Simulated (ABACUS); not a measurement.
# SnS (Pnma) in ABACUS: single point with PBEsol

Aim: the single point of SnS with PBEsol.

All numbers are computed with ABACUS 3.10.1; they aren't measurements. Logs are shortened: lines on timing, memory, paths and dates and some standing lists are left out, and cuts for length are marked.

## Step 1: The crystal as given

It takes space group Pnma (No. 62, orthorhombic). The conventional cell has a = 11.200 Å, b = 3.987 Å, c = 4.334 Å, α = 90.00°, β = 90.00°, γ = 90.00°. Around Sn (site symmetry m) lie 3 S at 2.63 to 2.67 Å. Around S (site symmetry m) lie 3 Sn at 2.63 to 2.67 Å.

## Step 2: Single point, PBEsol

run_abacus.py

```python
"""ABACUS run from a structure file: ASE reads it, the script writes STRU, KPT and INPUT."""
import re
import subprocess
import spglib
from ase import Atoms
from ase.io import read
from ase.units import Bohr

atoms = read("SnS.cif")
cell, frac, numbers = spglib.standardize_cell((atoms.cell[:], atoms.get_scaled_positions(), atoms.numbers), to_primitive=True, symprec=1e-4)
atoms = Atoms(numbers=numbers, cell=cell, scaled_positions=frac, pbc=True)  # the primitive cell
atoms = atoms[(-atoms.numbers).argsort(kind="stable")]  # ABACUS lists atoms element by element
pseudo = {'Sn': 'Sn.upf', 'S': 'S.upf'}
orbital = {}
magmoms = None
kmesh = [2, 6, 5]
params = {
    'suffix': 'SnS',
    'calculation': 'scf',
    'basis_type': 'pw',
    'pseudo_dir': './',
    'symmetry': 1,
    'dft_functional': 'pbesol',
    'ecutwfc': 73,
    'pseudo_rcut': 7,
    'nspin': 1,
    'nbands': 54,
    'ks_solver': 'dav',
    'smearing_method': 'fd',
    'smearing_sigma': 0.00367493,
    'scf_thr': 1e-08,
    'scf_nmax': 100,
    'mixing_type': 'broyden',
    'mixing_beta': 0.7,
    'cal_force': 1,
    'cal_stress': 1,
    'out_chg': 1,
    'kpar': 4,
}

symbols = atoms.get_chemical_symbols()
elements = list(dict.fromkeys(symbols))
lines = ["ATOMIC_SPECIES"] + [f"{e} {atoms.get_masses()[symbols.index(e)]:.4f} {pseudo[e]}" for e in elements]
if orbital:
    lines += ["", "NUMERICAL_ORBITAL"] + [orbital[e] for e in elements]
lines += ["", "LATTICE_CONSTANT", f"{1 / Bohr:.10f}", "", "LATTICE_VECTORS"]
lines += [" ".join(f"{x:.10f}" for x in v) for v in atoms.cell]
lines += ["", "ATOMIC_POSITIONS", "Direct"]
for e in elements:
    lines += ["", e, "0.0", str(symbols.count(e))]
    for i, p in enumerate(atoms.get_scaled_positions(wrap=False)):
        if symbols[i] == e:
            mag = "" if magmoms is None else " mag " + " ".join(str(x) for x in (magmoms[i] if isinstance(magmoms[i], list) else [magmoms[i]]))
            lines.append(" ".join(f"{x:.10f}" for x in p) + " 1 1 1" + mag)
open("STRU", "w").write("\n".join(lines) + "\n")
open("KPT", "w").write("K_POINTS\n0\nGamma\n%d %d %d 0 0 0\n" % tuple(kmesh))
open("INPUT", "w").write("INPUT_PARAMETERS\n" + "".join(f"{k:<20s}{v}\n" for k, v in params.items()))

done = subprocess.run(['mpirun', '-np', '4', 'abacus'])
if done.returncode:
    raise SystemExit(done.returncode)
log = open("OUT.SnS/running_scf.log").read()
print("final energy (eV):", re.findall(r"FINAL_ETOT_IS (\S+)", log))
```

SnS.cif

```cif
data_SnS
_cell_length_a 11.20000000
_cell_length_b 3.98700000
_cell_length_c 4.33400000
_cell_angle_alpha 90.00000000
_cell_angle_beta 90.00000000
_cell_angle_gamma 90.00000000
_space_group_name_H-M_alt 'Pnma'
_space_group_name_Hall '-P 2ac 2n'
_space_group_IT_number 62
loop_
_space_group_symop_operation_xyz
'x,y,z'
'-x,-y,-z'
'-x+1/2,-y,z+1/2'
'x+1/2,y,-z+1/2'
'x+1/2,-y+1/2,-z+1/2'
'-x+1/2,y+1/2,z+1/2'
'-x,y+1/2,-z'
'x,-y+1/2,z'
loop_
_atom_site_label
_atom_site_type_symbol
_atom_site_symmetry_multiplicity
_atom_site_Wyckoff_symbol
_atom_site_fract_x
_atom_site_fract_y
_atom_site_fract_z
_atom_site_occupancy
Sn1 Sn 4 c 0.8806000000 0.7500000000 0.8802000000 1
S1 S 4 c 0.1492000000 0.7500000000 0.5207000000 1
```

Potentials or basis: PseudoDojo NC SR 0.5 PBE standard, plane waves.

The run is started by

```console
$ OMP_NUM_THREADS=1 python run_abacus.py > log
```

running log:

```text
ABACUS v3.10.1

               Atomic-orbital Based Ab-initio Computation at UStc

 ------------------------------------------------------------------------------------

 READING GENERAL INFORMATION
                           global_out_dir = OUT.SnS/
                           global_in_card = INPUT
                               pseudo_dir = ./
                              orbital_dir =
                                    DSIZE = 4
                                    GSIZE = 1

 READING UNITCELL INFORMATION
                                    ntype = 2
                  lattice constant (Bohr) = 1.88973
              lattice constant (Angstrom) = 1

 READING ATOM TYPE 1
                               atom label = Sn
                      L=0, number of zeta = 1
                      L=1, number of zeta = 1
                      L=2, number of zeta = 1
             number of atom for this type = 4

 READING ATOM TYPE 2
                               atom label = S
                      L=0, number of zeta = 1
                      L=1, number of zeta = 1
                      L=2, number of zeta = 1
             number of atom for this type = 4

                        TOTAL ATOM NUMBER = 8
DIRECT COORDINATES
    atom                   x                   y                   z     mag                  vx                  vy                  vz
taud_Sn1            0.8806000000        0.7500000000        0.8802000000  0.0000        0.0000000000        0.0000000000        0.0000000000
taud_Sn2            0.1194000000        0.2500000000        0.1198000000  0.0000        0.0000000000        0.0000000000        0.0000000000
taud_Sn3            0.6194000000        0.2500000000        0.3802000000  0.0000        0.0000000000        0.0000000000        0.0000000000
taud_Sn4            0.3806000000        0.7500000000        0.6198000000  0.0000        0.0000000000        0.0000000000        0.0000000000
taud_S1            0.1492000000        0.7500000000        0.5207000000  0.0000        0.0000000000        0.0000000000        0.0000000000
taud_S2            0.8508000000        0.2500000000        0.4793000000  0.0000        0.0000000000        0.0000000000        0.0000000000
taud_S3            0.3508000000        0.2500000000        0.0207000000  0.0000        0.0000000000        0.0000000000        0.0000000000
taud_S4            0.6492000000        0.7500000000        0.9793000000  0.0000        0.0000000000        0.0000000000        0.0000000000

                          Volume (Bohr^3) = 1306.02
                             Volume (A^3) = 193.532

 Lattice vectors: (Cartesian coordinate: in unit of a_0)
                +11.2                  +0                  +0
                   +0              +3.987                  +0
                   +0                  +0              +4.334
 Reciprocal vectors: (Cartesian coordinate: in unit of 2 pi/a_0)
           +0.0892857                  -0                  +0
                   -0           +0.250815                  -0
                   +0                  -0           +0.230734
 The esolver type has been set to : ksdft_pw

                PAO radial cut off (Bohr) = 7

 Read in pseudopotential file is Sn.upf
                     pseudopotential type = NC
          exchange-correlation functional = PBE
                 nonlocal core correction = 1
                        valence electrons = 14
                                     lmax = 2
                           number of zeta = 3
[... 5 lines left out ...]
                           L of projector = 2
                           L of projector = 2
 XC functional updated to : pbesol
          exchange-correlation functional = PBESOL
                PAO radial cut off (Bohr) = 7

 Read in pseudopotential file is S.upf
                     pseudopotential type = NC
          exchange-correlation functional = PBE
                 nonlocal core correction = 1
                        valence electrons = 6
                                     lmax = 2
                           number of zeta = 2
                     number of projectors = 6
                           L of projector = 0
                           L of projector = 0
                           L of projector = 1
                           L of projector = 1
                           L of projector = 2
                           L of projector = 2
 XC functional updated to : pbesol
          exchange-correlation functional = PBESOL
     initial pseudo atomic orbital number = 52

 SETUP THE ELECTRONS NUMBER
            electron number of element Sn = 14
      total electron number of element Sn = 56
             electron number of element S = 6
       total electron number of element S = 24
            AUTOSET number of electrons:  = 80
                           occupied bands = 40
                                   NBANDS = 54
                                   NLOCAL = 72

%%%%%%%%%%%%%%%%%%%%%%%%%%%%%%%%%%%%%%%%%%%%%%%%%%%%%%%%%%%%%%%%%%%%%%%%%%%%%%%%%%%%%%%%%%%%%%%%%%%%%%%%%%
 Warning: the number of valence electrons in pseudopotential > 4 for Sn: [Kr] 4d10 5s2 5p2
 Pseudopotentials with additional electrons can yield (more) accurate outcomes, but may be less efficient.
[... 91 lines left out ...]
                                    ibrav = 8
                       right hand lattice = 1
                        ROTATION MATRICES = 8
                               nkstot_ibz = 24
K-POINTS REDUCTION ACCORDING TO SYMMETRY
     IBZ    DIRECT_X    DIRECT_Y    DIRECT_Z  WEIGHT  ibz2bz
       1  0.00000000  0.00000000  0.00000000  0.0167       0
       2  0.50000000  0.00000000  0.00000000  0.0167       1
       3  0.00000000  0.16666667  0.00000000  0.0333       2
       4  0.50000000  0.16666667  0.00000000  0.0333       3
       5  0.00000000  0.33333333  0.00000000  0.0333       4
       6  0.50000000  0.33333333  0.00000000  0.0333       5
[... 16 lines left out ...]
      23  0.00000000  0.50000000  0.40000000  0.0333      30
      24  0.50000000  0.50000000  0.40000000  0.0333      31

                               nkstot now = 24
[... K-POINTS DIRECT COORDINATES: 24 rows ...]

           k-point number in this process = 6
       minimum distributed K point number = 6
[... stars of the k points ...]

[... K-POINTS CARTESIAN COORDINATES: 6 rows ...]

[... K-POINTS DIRECT COORDINATES: 6 rows ...]

 SETUP PLANE WAVES FOR WAVE FUNCTIONS
     energy cutoff for wavefunc (unit:Ry) = 73
              fft grid for wave functions = [ 120, 45, 45 ]
                    number of plane waves = 15373
                         number of sticks = 995

 PARALLEL PW FOR WAVE FUNCTIONS
     PROC   COLUMNS(POT)             PW
        1            995          15373
 --------------- sum -------------------
        1            995          15373

 SETUP NONLOCAL PSEUDOPOTENTIALS IN PLANE WAVE BASIS
 Sn non-local projectors:
 projector 1 L=0
 projector 2 L=0
 projector 3 L=1
 projector 4 L=1
 projector 5 L=2
 projector 6 L=2
 S non-local projectors:
 projector 1 L=0
 projector 2 L=0
 projector 3 L=1
 projector 4 L=1
 projector 5 L=2
 projector 6 L=2
      TOTAL NUMBER OF NONLOCAL PROJECTORS = 144

 Init Non-Local PseudoPotential table :
 Init Non-Local-Pseudopotential done.

                                     npwx = 13774

 Make real space PAO into reciprocal space.
       max mesh points in Pseudopotential = 701
     dq(describe PAO in reciprocal space) = 0.01
                                    max q = 1030

 number of pseudo atomic orbitals for Sn is 3
WARNING: norm of atomic wavefunction # 2 of atomic type Sn is 0.999783, renormalized
WARNING: norm of atomic wavefunction # 3 of atomic type Sn is 0.992073, renormalized

 number of pseudo atomic orbitals for S is 2
WARNING: norm of atomic wavefunction # 1 of atomic type S is 0.999996, renormalized
WARNING: norm of atomic wavefunction # 2 of atomic type S is 0.999693, renormalized

 -------------------------------------------
[... 5 lines left out ...]

 Notice: Threshold on eigenvalues was too large.
 hsover_error=0.8 > DRHO=0.316446
 Origin diag ethr = 0.01
 New diag ethr = 0.000395558

 Density error is 0.314238011825
                          Error Threshold = 0.00039555771049
----------------------------------------------------------
     Energy           Rydberg                 eV
----------------------------------------------------------
 E_KohnSham     -716.8150813853      -9752.7695191737
 E_Harris       -721.1734481730      -9812.0681414609
 E_Fermi        0.6286963924         8.5538532484
----------------------------------------------------------
[... 75 lines left out ...]
 Density error is 5.67381577715e-10
                          Error Threshold = 5.07264040944e-11
----------------------------------------------------------
     Energy           Rydberg                 eV
----------------------------------------------------------
 E_KohnSham     -716.9133896037      -9754.1070711041
 E_KS(sigma->0) -716.9133885325      -9754.1070565303
 E_Harris       -716.9132827487      -9754.1056172670
 E_band         -29.0429461776       -395.1495547228
 E_one_elec     -225.4562971560      -3067.4902913032
 E_Hartree      160.3699630096       2181.9452849796
 E_xc           -199.4083053474      -2713.0891812480
 E_Ewald        -452.4187479676      -6155.4728543848
 E_entropy(-TS) -0.0000021423        -0.0000291476
 E_descf        0.0000000000         0.0000000000
 E_exx          0.0000000000         0.0000000000
 E_Fermi        0.6381299381         8.6822032219
----------------------------------------------------------

 charge density convergence is achieved
 final etot is -9754.1070711 eV
 EFERMI = 8.6822032219 eV

 STATE ENERGY(eV) AND OCCUPATIONS    NSPIN == 1
 1/6 kpoint (Cartesian) = 0.0000 0.0000 0.0000 (13747 pws)
       1       -12.8407      0.0333333
       2       -12.8178      0.0333333
       3       -12.8157      0.0333333
       4       -12.8041      0.0333333
       5       -12.8005      0.0333333
       6       -12.7982      0.0333333
[... 326 lines left out ...]
      53        15.3344    1.10608e-59
      54        15.3344    1.10608e-59

------------------------------------------------------------------------------------------
 TOTAL-FORCE (eV/Angstrom)
------------------------------------------------------------------------------------------
                       Sn1         0.0805065565         0.0000000000         0.0477902812
                       Sn2        -0.0805065565         0.0000000000        -0.0477902812
                       Sn3        -0.0805065565         0.0000000000         0.0477902812
                       Sn4         0.0805065565         0.0000000000        -0.0477902812
                        S1        -0.0851669052         0.0000000000         0.0440050887
                        S2         0.0851669052         0.0000000000        -0.0440050887
                        S3         0.0851669052         0.0000000000         0.0440050887
                        S4        -0.0851669052         0.0000000000        -0.0440050887
------------------------------------------------------------------------------------------

----------------------------------------------------------------
 TOTAL-STRESS (KBAR)
----------------------------------------------------------------
        -1.9988460357         0.0000000000         0.0000000000
         0.0000000000        -4.9132997119         0.0000000000
         0.0000000000         0.0000000000        -6.6160278477
----------------------------------------------------------------
 TOTAL-PRESSURE: -4.509391 KBAR

 --------------------------------------------
 !FINAL_ETOT_IS -9754.1070711040738388 eV
 --------------------------------------------
```

It took 2.6 min on 4 MPI ranks of Intel Xeon Platinum 8259CL at 2.50GHz (Skylake/Cascade Lake), shared host; peak memory 1.5 GiB.

Results:

- Free energy: -9754.1071 eV
- Pressure: -0.5 GPa
- Largest force: 0.096 eV/Å
- Band gap on the k mesh: 0.78 eV, indirect (least direct gap 0.91 eV)

Forces on the atoms (eV/Å):
```
Sn   0.081  0.000  0.048
Sn  -0.081  0.000 -0.048
Sn  -0.081  0.000  0.048
Sn   0.081  0.000 -0.048
S   -0.085  0.000  0.044
S    0.085  0.000 -0.044
S    0.085  0.000  0.044
S   -0.085  0.000 -0.044
```

Levels at points of the mesh, in eV from the valence-band top:
| k point | band 36 | band 37 | band 38 | band 39 | band 40 | band 41 | band 42 | band 43 | band 44 | band 45 |
| --- | --- | --- | --- | --- | --- | --- | --- | --- | --- | --- |
| (0.00, 0.00, 0.00) | -2.06 | -1.82 | -1.13 | -0.72 | -0.46 | 0.92 | 2.90 | 2.94 | 3.04 | 3.36 |
| (0.50, 0.00, 0.00) | -2.21 | -2.04 | -2.04 | -0.54 | -0.54 | 2.63 | 2.63 | 2.70 | 2.70 | 4.07 |
| (0.00, 0.50, 0.00) | -2.00 | -0.97 | -0.97 | -0.87 | -0.87 | 1.25 | 1.25 | 1.68 | 1.68 | 2.16 |
| (0.50, 0.50, 0.00) | -2.33 | -1.03 | -1.03 | -1.03 | -1.03 | 1.65 | 1.65 | 1.65 | 1.65 | 2.59 |

Caveat: the potentials were made for another functional, which shifts forces and pressure; spin-orbit coupling is left out, which moves the levels of the heavy elements; an odd mesh through Γ misses points on the zone boundary, where band edges often lie.

## Step 3: Against experiment

Step 2. The gap isn't set beside the deposited one, since this odd mesh misses points on the zone boundary.
